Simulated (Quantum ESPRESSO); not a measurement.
# Te2W: equation of state with PBEsol

The system is Te2W.

```
CELL_PARAMETERS angstrom
3.49600 0.00000 0.00000
0.00000 6.28200 0.00000
0.00000 0.00000 14.07000
ATOMIC_POSITIONS crystal
W 0.00000 0.90050 0.50000
W 0.50000 0.09950 0.00000
W 0.50000 0.54140 0.51490
W 0.00000 0.45860 0.01490
Te 0.50000 0.80020 0.36000
Te 0.00000 0.19980 0.86000
Te 0.00000 0.85170 0.11070
Te 0.50000 0.14830 0.61070
Te 0.50000 0.35590 0.15510
Te 0.00000 0.64410 0.65510
Te 0.00000 0.29410 0.40350
Te 0.50000 0.70590 0.90350
```

```yaml
Program: Quantum ESPRESSO 7.5
Task: equation of state
Functional: PBEsol
Potentials_or_basis: GBRV 1.5 PBEsol
Cutoff: 762 eV
Density_cutoff: 6095 eV
k_mesh: 4 × 3 × 1
Occupations: fermi-dirac, width 0.05 eV
Spin: no spin polarisation
Mixing_beta: 0.5
Most_SCF_iterations: 120
SCF_threshold: 2.4e-09 Ry
```

```
Equilibrium volume                        : 25.60 Å³/atom
Bulk modulus at fixed shape and positions : 112 GPa
Pressure derivative of the bulk modulus   : 4.5
```

Energy against volume, from the lowest point:
```
volume (Å³/atom)  energy (meV/atom)
          24.205              29.05
          24.720              10.93
          25.235               1.56
          25.750               0.00
          26.265               5.44
          26.780              17.13
          27.295              34.42
```

All runs of the series together: 23 min on 2 threads of Intel(R) Xeon(R) Platinum 8259CL CPU @ 2.50GHz (Skylake/Cascade Lake), on a shared host.

Caveat: the k mesh is coarse (spacing up to 0.45 Å⁻¹), so the values aren't converged; the cell was scaled at fixed shape and fractional positions, which overstates the stiffness of a crystal with free parameters, most of all of layers and chains; this functional lacks dispersion, which binds the layers, so the pressure and a relaxed spacing across them are unreliable. Spin-orbit coupling is left out, which matters for the levels of Te, W.
